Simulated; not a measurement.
# NaCoO2 (R3m): zone-centre phonons and dielectric response

Perturbation theory with PBEsol in a plane-wave code on the PBEsol cell, ground state and force constants on an 8×8×8 mesh. No spin polarisation and no zero-point or thermal motion.

The symmetry is R3m (No. 160, trigonal); conventional cell a = 2.873 Å, c = 15.776 Å, 9.40 Å³ an atom. Na has 6 O at 2.30–2.38 Å; Co has 6 O at 1.92–1.93 Å; O has 3 Co at 1.93 Å and 3 Na at 2.38 Å; O has 3 Co at 1.92 Å and 3 Na at 2.30 Å.

Space group R3m:H (No. 160). a = 2.873 Å, b = 2.873 Å, c = 15.776 Å, α = 90.00°, β = 90.00°, γ = 120.00°
```
atom  site  symmetry       x       y       z
  Na    3a        3m  0.6667  0.3333  0.1637
  Co    3a        3m  0.0000  0.0000  0.0009
   O    3a        3m  0.3333  0.6667  0.2722
   O    3a        3m  0.3333  0.6667  0.0623
```

Optical modes without the longitudinal term:
```tsv
ω (cm⁻¹)	degeneracy	IR intensity, summed over the level ((D/Å)²/amu)
170	2	1.18
306	1	3.12
456	2	0.40
536	2	24.19
540	1	3.41
576	1	0.09
```

The zone-centre optical frequencies run from 170 to 576 cm⁻¹, none imaginary (the rest of the zone wasn't tested). With the long-range field the highest mode reaches 599 cm⁻¹. Of the real levels 6 are infrared active, the strongest at 536 cm⁻¹.

The clamped-ion dielectric constant comes out as 9.76 along x and y, 4.29 along z. With the ions relaxed, ε⁰ is 13.4 along x and y, 6.9 along z. Born charges, averaged over directions: Na +1.14, Co +2.03, O -1.60 to -1.57 e.

For comparison, on the r2SCAN cell the mean ε∞ is 5.47 with r2SCAN (ground state on 8×8×8; least gap 1.77 eV), 7.33 with PBE.

Cost: 8 timed runs behind this needed 2.2 s to 1.9 min of wall time each (median 13 s), on 2 threads of AMD EPYC 9R45 (Zen 5). Of these: PBE band structure (4 atoms), 2.2 s; r2SCAN single point (4 atoms), 4 s; PBE relaxation (4 atoms), 8.2 s; PBEsol relaxation (4 atoms), 12 s; r2SCAN relaxation (4 atoms), 15 s; PBEsol phonon run, 64 s. This isn't a like-for-like benchmark. The hosts were shared, and the program was a development build.
